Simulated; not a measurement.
**KP, a database entry at a rescaled volume**

```yaml
crystal:
  lattice:
    - [6.41557, 0.00000, 0.00000]
    - [0.00000, 5.93786, 0.00000]
    - [0.00000, 0.00000, 11.14138]
  atoms:
    - { symbol: P, position: [0.34000, 0.15800, 0.28200] }
    - { symbol: P, position: [0.16000, 0.84200, 0.78200] }
    - { symbol: P, position: [0.84000, 0.34200, 0.71800] }
    - { symbol: P, position: [0.66000, 0.65800, 0.21800] }
    - { symbol: K, position: [0.40300, 0.92000, 0.03600] }
    - { symbol: K, position: [0.09700, 0.08000, 0.53600] }
    - { symbol: K, position: [0.90300, 0.58000, 0.96400] }
    - { symbol: K, position: [0.59700, 0.42000, 0.46400] }
    - { symbol: P, position: [0.42800, 0.41700, 0.15000] }
    - { symbol: P, position: [0.07200, 0.58300, 0.65000] }
    - { symbol: P, position: [0.92800, 0.08300, 0.85000] }
    - { symbol: P, position: [0.57200, 0.91700, 0.35000] }
    - { symbol: K, position: [0.14100, 0.65200, 0.33400] }
    - { symbol: K, position: [0.35900, 0.34800, 0.83400] }
    - { symbol: K, position: [0.64100, 0.84800, 0.66600] }
    - { symbol: K, position: [0.85900, 0.15200, 0.16600] }
```

Method: PBEsol, no spin polarisation; PAW, plane waves to 420 eV, 4×5×3 Γ-centred mesh, fermi-dirac occupations (width 0.1 eV), atoms fixed.

(1) What is the band gap?

(2) What does the stress say?

(3) Which atom feels the largest force, and which way?

(4) Is it stable against the elements?

(5) Give the Bader charges.

Origin: a database entry at a rescaled volume. Caveats: an odd or shifted mesh can miss the band edges, so this level's true gap may be smaller.

Answers

(1) The gap on the k mesh is 1.23 eV; the mesh may miss the band edges, so the true gap of this level can be smaller.

(2) The pressure is 1.9 GPa (compression positive), so with the atoms held at these fractions the cell would first expand; the forces are large, so a full relaxation may end otherwise.

(3) The largest is on P1 (and as large on other atoms): 0.87 eV/Å, components (-0.84, -0.13, 0.18). It makes 119° with the line to a nearest neighbour, P12 at 2.20 Å.

(4) -0.42 eV an atom against the elements' usual phases (free molecules for gases, crystals otherwise, with no correction for O₂ or N₂), so it is bound against them; other compounds may still compete. Relaxing would lower it.

(5) Bader charges in e: K +0.72, P -0.72. In the mean K gives up most and P takes most.

Time and hardware: the run behind this (16 atoms in its input) took 4.2 min on one thread of Intel Xeon Platinum 8488C (Sapphire Rapids). Command: `dft run input.yaml --threads 1 --pin off --max-ram 2560MiB --backend cpu --events-out ev --progress --plain --runs-dir out`. The host was shared, and the program was a development build.
